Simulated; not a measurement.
# HRh: convergence with smearing width

Crystal: HRh.

```
CELL_PARAMETERS angstrom
0.00000 2.01248 2.01248
2.01248 0.00000 2.01248
2.01248 2.01248 0.00000
ATOMIC_POSITIONS crystal
Rh 0.00000 0.00000 0.00000
H 0.50000 0.50000 0.50000
```

The cell comes from a database or a generator and needn't be the stable form of this composition.

```yaml
Program: an electronic-structure code
Task: convergence study
Functional: PBE
Potentials_or_basis: built-in PAW
Cutoff: "420 eV (not typed: the program's choice for these potentials)"
k_mesh: 10 × 10 × 10
Occupations: cold, width 0.3 eV
Spin: no spin polarisation
Hubbard_terms: Rh d U = 4.5 eV
```

These are the settings of the first run; the series varies smearing width, with any setting tied to it.

Hardware: 2 threads of AMD EPYC 9R45 (Zen 5), on a shared host.

The values tried are 0.3 eV, 0.2 eV, 0.15 eV, 0.1 eV, 0.05 eV, 0.025 eV, 0.01 eV, 0.005 eV, loosest first. From which on does the energy stay within 1 meV/atom of the tightest run that finished?

From 0.2 eV on.

| smearing width | energy less the tightest run, at zero smearing (meV/atom) | pressure (GPa) | SCF cycles | CPU time (s) | peak memory (GiB) |
| --- | --- | --- | --- | --- | --- |
| 0.3 eV | 1.06 | 0.98 | 7 | 0.76 | 0.31 |
| 0.2 eV | 0.76 | 1.04 | 7 | 0.77 | 0.31 |
| 0.15 eV | 0.68 | 1.10 | 7 | 0.77 | 0.31 |
| 0.1 eV | 0.16 | 1.08 | 7 | 0.78 | 0.31 |
| 0.05 eV | -0.04 | 1.03 | 7 | 0.79 | 0.3 |
| 0.025 eV | -0.03 | 1.02 | 7 | 0.78 | 0.31 |
| 0.01 eV | -0.01 | 1.03 | 6 | 0.76 | 0.31 |
| 0.005 eV | 0.00 | 1.03 | 6 | 0.76 | 0.3 |

Against the tightest run, the pressure stays within 0.1 GPa from 0.3 eV on. Narrower smearing needs a denser k mesh, so at a fixed mesh the narrowest width isn't the most accurate. The tightest run that finished is the yardstick and may itself not be fully converged.

Caveat, for the tightest run too: U without spin polarisation on a metal has little footing; the U is typed as a test and isn't derived for this compound.
